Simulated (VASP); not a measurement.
A run of VASP 6.6.1:

Contents of INCAR:

```
SYSTEM = GaP
ALGO     = Fast           ! electronic algorithm
EDIFF    = 1E-6           ! SCF threshold, eV
ENCUT    = 520            ! plane-wave cutoff, eV
GGA      = PS             ! functional
ISIF     = 2              ! what is computed and relaxed
ISMEAR   = 0              ! smearing method
LASPH    = .TRUE.         ! aspherical terms in the spheres
LCHARG   = .FALSE.        ! write CHGCAR
LREAL    = .FALSE.        ! projectors in reciprocal space
LWAVE    = .FALSE.        ! write WAVECAR
NBANDS   = 26             ! bands
NELM     = 100            ! most SCF steps
PREC     = Accurate       ! precision mode
SIGMA    = 0.01           ! smearing width, eV
```

The input KPOINTS:

```
k-points
0
G
  12 12 6
  0 0 0
```

File POSCAR:

```
GaP
1.0
    3.8304199166      0.0000000000      0.0000000000
   -1.9152099583      3.3172409549      0.0000000000
    0.0000000000      0.0000000000      6.3825463819
Ga P
2 2
Direct
    0.3333333300      0.6666666700     -0.0393542029
    0.6666666700      0.3333333300      0.4606457971
    0.3333333300      0.6666666700      0.4143542029
    0.6666666700      0.3333333300      0.9143542029
```

Potentials or basis: VASP PAW PBE potentials, release 64 (Ga_d, P).

The run is started by

```sh
$ cat potpaw_PBE.64/Ga_d/POTCAR potpaw_PBE.64/P/POTCAR > POTCAR
$ mpirun -np 1 vasp_std > vasp.out
```

Hardware: 1 thread of AMD EPYC 7R13 Processor (Zen 3), with other jobs on the host.

Question: Estimate the wall time of this run.

Answer: Wall time 120 s on 1 thread of AMD EPYC 7R13 Processor (Zen 3), on a shared host, peak memory 0.24 GiB. Counts: scf iterations 14, k points 76.
